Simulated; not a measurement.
The system is CsLuS2.

```
Lu Cs S
1.0
     1.99402    1.15125    8.04513
    -1.99402    1.15125    8.04513
     0.00000   -2.30249    8.04513
Lu Cs S
1 1 2
Cartesian
  0.0000 0.0000 12.0677
  0.0000 0.0000 0.0000
  0.0000 0.0000 5.4526
  0.0000 0.0000 18.6828
```

The cell comes from a database or a generator and needn't be the stable form of this composition.

Base run:

- Program: an electronic-structure code
- Functional: PBEsol
- Potentials or basis: built-in PAW
- Cutoff: 420 eV (not typed: the program's choice for these potentials)
- k mesh: 5 × 5 × 5
- Occupations: fermi-dirac, width 0.05 eV
- Spin: no spin polarisation

Its results: band gap on the k mesh 2.03 eV, indirect (least direct gap 2.61 eV); pressure -1.5 GPa; largest force 0.049 eV/Å.

Task: After a change of settings the same cell gave: band gap on the k mesh 3.12 eV, indirect (least direct gap 3.76 eV); pressure 0.8 GPa; largest force 0.174 eV/Å. Which change was it?
A. functional from PBEsol to HSE06
B. functional from PBEsol to r2SCAN; cutoff from 420 eV (not typed: the program's choice for these potentials) to 500 eV (not typed: the program's choice for these potentials)
C. functional from PBEsol to LDA

Result: A.

HSE06 gives the wider gap, since exact exchange removes part of the self-interaction.

Caveats: the k mesh misses the band edges, so the gap on the mesh is wider than the one along the path; spin-orbit coupling is left out, which moves the levels of the heavy elements; the PAW data sets come from PBE, with cores solved anew for the run's functional, which leaves a small shift of forces and pressure; the thresholds are loose for stress (some runs).

Wall time of the runs with 4 atoms in the input: PBEsol band structure, 7.9 s; LDA band structure, 12 s; r2SCAN band structure, 16 s; HSE06 band structure, 16 min. They ran on 2 threads of Arm Neoverse V1. Launch command: `dft run input.yaml --threads 2 --pin off --max-ram 5632MiB --backend cpu --events-out ev --progress --plain --runs-dir out`. The times give a sense of scale, and aren't a controlled comparison. The hosts were shared with other jobs. The program was a development build.
